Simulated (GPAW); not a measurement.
# Cu (Fm-3m) in GPAW: further runs

One crystal, Cu, is run at these levels: SCAN, r2SCAN; tasks: equation of state.

Program: GPAW 26.7.0. These are calculated values, not measurements. Logs are shortened: lines on timing, memory, paths and dates and some standing lists are left out, and cuts for length are marked. The log counts tension as positive stress, the text compression.

## 1. The crystal as given

It takes space group Fm-3m (No. 225, cubic). Conventional cell: a = 3.615 Å, b = 3.615 Å, c = 3.615 Å, α = 90.00°, β = 90.00°, γ = 90.00°. Cu (site symmetry m-3m) has 12 Cu at 2.56 Å as nearest neighbours.

## 2. Equation of state, SCAN

run.py reads:

```python
from ase.eos import EquationOfState
from ase.io import Trajectory, read
from ase.units import GPa
from gpaw import GPAW, PW

atoms = read('POSCAR')

traj = Trajectory('eos.traj', 'w')
volumes, energies = [], []
for x in [0.94, 0.96, 0.98, 1.0, 1.02, 1.04, 1.06]:
    a = atoms.copy()
    a.set_cell(atoms.cell * x**(1 / 3), scale_atoms=True)
    calc = GPAW(mode=PW(600),
                xc='MGGA_X_SCAN+MGGA_C_SCAN',
                kpts={'size': (13, 13, 13), 'gamma': True},
                occupations={'name': 'fermi-dirac', 'width': 0.05},
                nbands=14,
                convergence={'density': 1e-05, 'energy': 1e-05},
                maxiter=150,
                txt=f'eos-{x:.2f}.txt')
    a.calc = calc
    energies.append(a.get_potential_energy(force_consistent=True))
    volumes.append(a.get_volume())
    p = -a.get_stress()[:3].mean() / GPa
    calc.write(f'eos-{x:.2f}.gpw')
    traj.write(a)
    print(f'{x:.2f} {volumes[-1]:10.4f} A^3 {energies[-1]:14.6f} eV {p:9.3f} GPa', flush=True)

v0, e0, B = EquationOfState(volumes, energies, eos='birchmurnaghan').fit()
print(f'V0 = {v0:.4f} A^3, E0 = {e0:.6f} eV, B0 = {B / GPa:.2f} GPa')
```

POSCAR reads:

```
Cu
1.0
    0.0000000000      1.8075000000      1.8075000000
    1.8075000000      0.0000000000      1.8075000000
    1.8075000000      1.8075000000      0.0000000000
Cu
1
Direct
    0.0000000000      0.0000000000      0.0000000000
```

Potentials or basis: GPAW PAW data sets (gpaw-data 1.2.1), pw.

The run is started by

```sh
OMP_NUM_THREADS=1 python run.py
```

The program printed:

```text
__  _  _
 | _ |_)|_||  |
 |__||  | ||/\| - 26.7.0

Input parameters:
  mode=PW(ecut=600.0),
  convergence={'density': 1e-05, 'energy': 1e-05},
  kpts=MonkhorstPack(size=(13, 13, 13), gamma=True),
  maxiter=150,
  nbands=14,
  occupations=Occupations(name='fermi-dirac', width=0.05),
  xc=XC(name='MGGA_X_SCAN+MGGA_C_SCAN')

Diagonalizing LCAO Hamiltonian
Converting LCAO to pw mode

       Cu

Atoms  # Å, Bohr magnetons
|   | symbol |        x |        y |        z |    initial magnetic moments |
|---|--------|----------|----------|----------|-----------------------------|
| 0 |     Cu | 0.000000 | 0.000000 | 0.000000 | ( 0.0000,  0.0000,  0.0000) |

Unit cell  # Å
| periodic |        x |        y |        z |  lengths |    angles |
|----------|----------|----------|----------|----------|-----------|
|      yes | 0.000000 | 1.783071 | 1.783071 | 2.521644 | 60.000000 |
|      yes | 1.783071 | 0.000000 | 1.783071 | 2.521644 | 60.000000 |
|      yes | 1.783071 | 1.783071 | 0.000000 | 2.521644 | 60.000000 |

Number of symmetries: 48
Symmetry operations  # r_c * U_cc + t_c -> r_c
|    | kind |            matrix            |
|----|------|------------------------------|
|  0 |  σ   |  1, 0, 0,  1, 0,-1,  1,-1, 0 |
|  1 |  C2  |  1, 0, 0,  1,-1, 0,  1, 0,-1 |
|  2 |  E   |  1, 0, 0,  0, 1, 0,  0, 0, 1 |
|  3 |  σ   |  1, 0, 0,  0, 0, 1,  0, 1, 0 |
|  4 |  C4  |  1, 0,-1,  1, 0, 0,  1,-1, 0 |
|  5 |  S6  |  1, 0,-1,  1,-1, 0,  1, 0, 0 |
|  6 |  σ   |  1, 0,-1,  0, 1,-1,  0, 0,-1 |
|  7 |  C3  |  1, 0,-1,  0, 0,-1,  0, 1,-1 |
|  8 |  S6  |  1,-1, 0,  1, 0, 0,  1, 0,-1 |
|  9 |  C4  |  1,-1, 0,  1, 0,-1,  1, 0, 0 |
| 10 |  C3  |  1,-1, 0,  0,-1, 1,  0,-1, 0 |
| 11 |  σ   |  1,-1, 0,  0,-1, 0,  0,-1, 1 |
| 12 |  σ   |  0, 1, 0,  1, 0, 0,  0, 0, 1 |
| 13 |  C4  |  0, 1, 0,  0, 1,-1, -1, 1, 0 |
| 14 |  C3  |  0, 1, 0,  0, 0, 1,  1, 0, 0 |
| 15 |  S6  |  0, 1, 0, -1, 1, 0,  0, 1,-1 |
| 16 |  C2  |  0, 1,-1,  1, 0,-1,  0, 0,-1 |
| 17 |  σ   |  0, 1,-1,  0, 1, 0, -1, 1, 0 |
| 18 |  S4  |  0, 1,-1,  0, 0,-1,  1, 0,-1 |
| 19 |  C4  |  0, 1,-1, -1, 1, 0,  0, 1, 0 |
| 20 |  C3  |  0, 0, 1,  1, 0, 0,  0, 1, 0 |
| 21 |  σ   |  0, 0, 1,  0, 1, 0,  1, 0, 0 |
| 22 |  S6  |  0, 0, 1,  0,-1, 1, -1, 0, 1 |
| 23 |  C4  |  0, 0, 1, -1, 0, 1,  0,-1, 1 |
| 24 |  S4  |  0, 0,-1,  1, 0,-1,  0, 1,-1 |
| 25 |  C3  |  0, 0,-1,  0, 1,-1,  1, 0,-1 |
| 26 |  C2  |  0, 0,-1,  0,-1, 0, -1, 0, 0 |
| 27 |  S6  |  0, 0,-1, -1, 0, 0,  0,-1, 0 |
| 28 |  S4  |  0,-1, 1,  1,-1, 0,  0,-1, 0 |
| 29 |  C4  |  0,-1, 1,  0, 0, 1, -1, 0, 1 |
| 30 |  C2  |  0,-1, 1,  0,-1, 0,  1,-1, 0 |
| 31 |  σ   |  0,-1, 1, -1, 0, 1,  0, 0, 1 |
| 32 |  C3  |  0,-1, 0,  1,-1, 0,  0,-1, 1 |
| 33 |  S6  |  0,-1, 0,  0, 0,-1, -1, 0, 0 |
| 34 |  S4  |  0,-1, 0,  0,-1, 1,  1,-1, 0 |
| 35 |  C2  |  0,-1, 0, -1, 0, 0,  0, 0,-1 |
| 36 |  C2  | -1, 1, 0,  0, 1, 0,  0, 1,-1 |
| 37 |  S6  | -1, 1, 0,  0, 1,-1,  0, 1, 0 |
| 38 |  S4  | -1, 1, 0, -1, 0, 1, -1, 0, 0 |
| 39 |  C3  | -1, 1, 0, -1, 0, 0, -1, 0, 1 |
| 40 |  S6  | -1, 0, 1,  0, 0, 1,  0,-1, 1 |
| 41 |  C2  | -1, 0, 1,  0,-1, 1,  0, 0, 1 |
| 42 |  C3  | -1, 0, 1, -1, 1, 0, -1, 0, 0 |
| 43 |  S4  | -1, 0, 1, -1, 0, 0, -1, 1, 0 |
| 44 |  C2  | -1, 0, 0,  0, 0,-1,  0,-1, 0 |
| 45 |  i   | -1, 0, 0,  0,-1, 0,  0, 0,-1 |
| 46 |  σ   | -1, 0, 0, -1, 1, 0, -1, 0, 1 |
| 47 |  C2  | -1, 0, 0, -1, 0, 1, -1, 1, 0 |

BZ-sampling:
  Number of BZ points: 2197
  Number of IBZ points: 84

  Monkhorst-Pack size: [13, 13, 13]
  Monkhorst-Pack shift: [0, 0, 0]

K-points  # in reciprocal-cell coordinates
|     |                                coordinates |     weight |
|-----|--------------------------------------------|------------|
|   0 | (  0.00000000,   0.00000000,   0.00000000) | 0.00045517 |
|   1 | (  0.07692308,   0.07692308,   0.00000000) | 0.00273100 |
|   2 | (  0.07692308,   0.07692308,   0.07692308) | 0.00364133 |
|   3 | (  0.15384615,   0.07692308,   0.07692308) | 0.00546199 |
|   4 | (  0.15384615,   0.15384615,   0.00000000) | 0.00273100 |
|   5 | (  0.15384615,   0.15384615,   0.07692308) | 0.01092399 |
|   6 | (  0.15384615,   0.15384615,   0.15384615) | 0.00364133 |
|   7 | (  0.23076923,   0.15384615,   0.07692308) | 0.01092399 |
|   8 | (  0.23076923,   0.15384615,   0.15384615) | 0.01092399 |
|   9 | (  0.23076923,   0.23076923,   0.00000000) | 0.00273100 |
| ... |                                            |            |
|  83 | (  0.46153846,   0.46153846,   0.46153846) | 0.00364133 |

Plane wave coefficients: 388
Cutoff: 600.0 eV

Spin-components: 1 (collinear spins)
Bands:           14
Projectors:      6
Spin-degeneracy: 2
Datatype:        complex128

Parallelization:
  kpt:    1
  domain: 1
  band:   1

Density:
  Valence electrons: 11.0
  Components: 1
  Grid points: [15 15 15]
  Charge: 0.0  # |e|

Potential:
  Grid points: [15 15 15]

species:
  Cu:
    name:    Copper
    Z:       29.0
    valence: 11
    core:    18
    charge:  0.0  # [|e|]
    compensation charges:
      type: gauss
      rc: 0.33  # [Å]
      lmax: 2
    cutoffs:
      filter: 2.06  # [Å]
      core: 2.43  # [Å]
    projectors
    | kind |    occ | energy [eV] | rcut [Å] |
    |------|--------|-------------|----------|
    |   4s |  1.000 |      -4.609 |    1.164 |
    |   4p |  0.000 |      -0.698 |    1.164 |
    |   3d | 10.000 |      -5.039 |    1.058 |
    |    s |        |      22.603 |    1.164 |
    |    p |        |      26.513 |    1.164 |
    |    d |        |      22.172 |    1.058 |

    Using partial waves for Cu as LCAO basis

Reference energy: -45021.451841  # eV

eigensolver:
  PPCG
  Converge bands: occupied
  niter=2

density mixing:
  MSR1-Mixer
  Pratt-step length: 0.05
  Maximum mixing coefficient: 0.75
  Old densities: 10
  SVD Regularization: 0.005
  Good broyden scale: 1.0
  Trust region scale: 1.0
  Backstep threshold: 4.0
  History deletion threshold: 6.0
  Fourier metric: weight=20.0, sigma=0.015

occupation numbers:
  Fermi-Dirac:
    width: 0.0500  # eV

poisson solver:
  ecut: 4800.0  # eV

xc functional:
  name: MGGA_X_SCAN+MGGA_C_SCAN with 2 nearest neighbor stencil

convergence criteria:
- Maximum integral of absolute [dens]ity change: 1e-05 electrons / valence electron
- Maximum [total energy] change in last 3 cyles: 1e-05 eV / valence electron
- Maximum integral of absolute [eigenst]ate change: 4e-08 eV^2 / valence electron
maximum number of iterations: 150

SCF iterations
|iter     | |      energy | eigst |  dens |
|---------|-|-------------|-------|-------|
|iter:   1| |  -15.242344 | -0.49 |       |
|iter:   2| |  -14.400555 | -1.50 | -0.90 |
|iter:   3| |  -14.200325 | -2.46 | -1.10 |
|iter:   4| |  -14.132792 | -2.51 | -1.35 |
|iter:   5| |  -14.137807 | -2.99 | -1.82 |
|iter:   6| |  -14.142236 | -2.48 | -2.09 |
|iter:   7| |  -14.140468 | -5.01 | -2.32 |
|iter:   8| |  -14.140361 | -5.19 | -2.78 |
|iter:   9| |  -14.140309 | -5.24 | -3.00 |
|iter:  10| |  -14.140313c| -6.89 | -4.41 |
|iter:  11| |  -14.140313c| -7.37 | -4.48 |
|iter:  12| |  -14.140313c| -8.38c| -4.24 |
|iter:  13| |  -14.140313c| -7.79c| -5.20c|

Converged in 13 steps
Energy contributions relative to reference atoms: (reference = -45021.451841)

Energy contributions:
  Kinetic:          -3.782769
  Coulomb:           2.150644
  Zero:              0.038819
  External:          0.000000
  Xc:              -12.545676
  Entropy:          -0.002661
  Spinorbit:         0.000000
  ----------------------------
  Free energy:     -14.141643
  Extrapolated:    -14.140313

dipole moment: (-7.745275, -7.745275, -7.745275)  # |e|*Ang

Fermi level: 8.478
Eigenvalues  # (at kpt = [0.000, 0.000, 0.000])
| band index |      eig [eV] | occ [0-2] |
|------------|---------------|-----------|
|          0 |        -1.779 |     2.000 |
|          1 |         5.058 |     2.000 |
|          2 |         5.058 |     2.000 |
|          3 |         5.058 |     2.000 |
|          4 |         5.913 |     2.000 |
|          5 |         5.913 |     2.000 |
|          6 |        32.466 |     0.000 |
|          7 |        35.578 |     0.000 |
|          8 |        35.578 |     0.000 |
|          9 |        35.578 |     0.000 |
|         10 |        37.775 |     0.000 |
|         11 |        37.775 |     0.000 |
|         12 |        37.775 |     0.000 |
|         13 |        41.911 |     0.000 |

No gap
No difference between direct/indirect transitions

Stress tensor  # eV/Ang^3
|         x |         y |         z |
|-----------|-----------|-----------|
| -0.003421 | -0.000000 |  0.000000 |
| -0.000000 | -0.003421 |  0.000000 |
|  0.000000 |  0.000000 | -0.003421 |

# Writing to eos-0.96.gpw (mode='')
```

Wall time 1.8 min (1 thread of AMD EPYC 9R45 (Zen 5), shared host); peak memory 0.55 GiB.

Results:

| Quantity | Value |
| --- | --- |
| Equilibrium volume | 11.40 Å³/atom (rough: see the caveat) |
| Bulk modulus | 166 GPa (rough) |

Energy against volume, from the lowest point:
| volume (Å³/atom) | energy (meV/atom) |
| --- | --- |
| 11.102 | 4.00 |
| 11.338 | 0.00 |
| 11.574 | 1.24 |
| 11.810 | 7.10 |
| 12.047 | 16.99 |
| 12.283 | 30.45 |
| 12.519 | 47.06 |

Caveat: with these Cu and Au data sets, volumes or pressures lay over 1.5 % or 2 GPa off other programs in two to four cells of ten; the PAW data sets were made with another functional, which shifts forces and pressure a little.

## 3. Equation of state, r2SCAN

Changes to run.py since step 2:

```diff
@@ -1,3 +1,4 @@
 from ase.eos import EquationOfState
-from ase.io import Trajectory, read
+from ase.io import Trajectory
+from ase.spacegroup import crystal
 from ase.units import GPa
@@ -5,3 +6,8 @@
 
-atoms = read('POSCAR')
+# Cu 4a
+atoms = crystal(['Cu'],
+                basis=[[0.0, 0.0, 0.0]],
+                spacegroup=225, setting=1,  # Fm-3m
+                cellpar=[3.615, 3.615, 3.615, 90.0, 90.0, 90.0],
+                primitive_cell=True)
 
@@ -13,3 +19,3 @@
     calc = GPAW(mode=PW(600),
-                xc='MGGA_X_SCAN+MGGA_C_SCAN',
+                xc='MGGA_X_R2SCAN+MGGA_C_R2SCAN',
                 kpts={'size': (13, 13, 13), 'gamma': True},
```

Potentials or basis: GPAW PAW data sets (gpaw-data 1.2.1), pw.

The run is started by

```sh
OMP_NUM_THREADS=1 python run.py
```

It took 98 s on 1 thread of AMD EPYC 9R45 (Zen 5), shared host; peak memory 0.54 GiB.

Results (log left out):

* Equilibrium volume: 11.58 Å³/atom (rough: see the caveat)
* Bulk modulus: 162 GPa (rough)

Energy against volume, from the lowest point:
| volume (Å³/atom) | energy (meV/atom) |
| --- | --- |
| 11.102 | 10.67 |
| 11.338 | 2.56 |
| 11.574 | 0.00 |
| 11.810 | 2.33 |
| 12.047 | 8.94 |
| 12.283 | 19.34 |
| 12.519 | 33.08 |

Caveat: with these Cu and Au data sets, volumes or pressures lay over 1.5 % or 2 GPa off other programs in two to four cells of ten; the PAW data sets were made with another functional, which shifts forces and pressure a little.
